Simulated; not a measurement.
Crystal: YBC.

```
Y C B
1.0
     1.69797   -9.50544    0.00000
     1.69797    9.50544    0.00000
     0.00000    0.00000    3.52499
Y C B
2 2 2
Direct
  0.84501 0.15499 0.00000
  0.15499 0.84501 0.00000
  0.64483 0.35517 0.50000
  0.35517 0.64483 0.50000
  0.27675 0.72325 0.50000
  0.72325 0.27675 0.50000
```

The cell comes from a database or a generator and needn't be the stable form of this composition.

| Item | Value |
| --- | --- |
| Program | unnamed code |
| Task | single point |
| Functional | PBE |
| Potentials or basis | built-in PAW |
| Cutoff | 420 eV (not typed: the program's choice for these potentials) |
| k mesh | 8 × 8 × 8 |
| Occupations | fermi-dirac, width 0.05 eV |
| Spin | no spin polarisation |

On this cell: pressure -0.6 GPa; largest force 0.031 eV/Å; band gap on the k mesh none (metal or under the smearing width).

The same run follows on a disturbed copy (atoms moved at random, drawn with an rms of 0.05 Å):

```
Y C B
1.0
     1.69797   -9.50544    0.00000
     1.69797    9.50544    0.00000
     0.00000    0.00000    3.52499
Y C B
2 2 2
Direct
  0.84735 0.15551 0.00770
  0.14959 0.83693 0.99244
  0.65577 0.36599 0.49818
  0.35191 0.64471 0.51012
  0.27324 0.72417 0.50522
  0.70854 0.26153 0.48721
```

Q: What does the disturbed cell give?

A: The energy (extrapolated to zero smearing) moves by +6.5 meV/atom; pressure -0.6 GPa; largest force 0.654 eV/Å; band gap on the k mesh none (metal or under the smearing width).

Forces in eV/Å, atoms in the order of the input:
```
Y   -0.120  0.116  0.028
Y    0.180  0.169  0.039
C   -0.455 -0.110 -0.159
C    0.010  0.137 -0.036
B    0.144 -0.621 -0.146
B    0.241  0.309  0.275
```

Stress tensor (GPa, compression positive):
```
-0.78 -0.47  0.07
-0.47  0.16 -0.02
 0.07 -0.02 -1.05
```

Of two timed runs behind this (PBE single point; inputs of 6 atoms), the shorter needed 12 s of wall time and the longer 37 s, on 2 threads of Arm Neoverse V1. Launch command: `dft run input.yaml --threads 2 --pin off --max-ram 5120MiB --backend cpu --events-out ev --progress --plain --runs-dir out`. The hosts were shared, so the times are rough. The program was a development build.
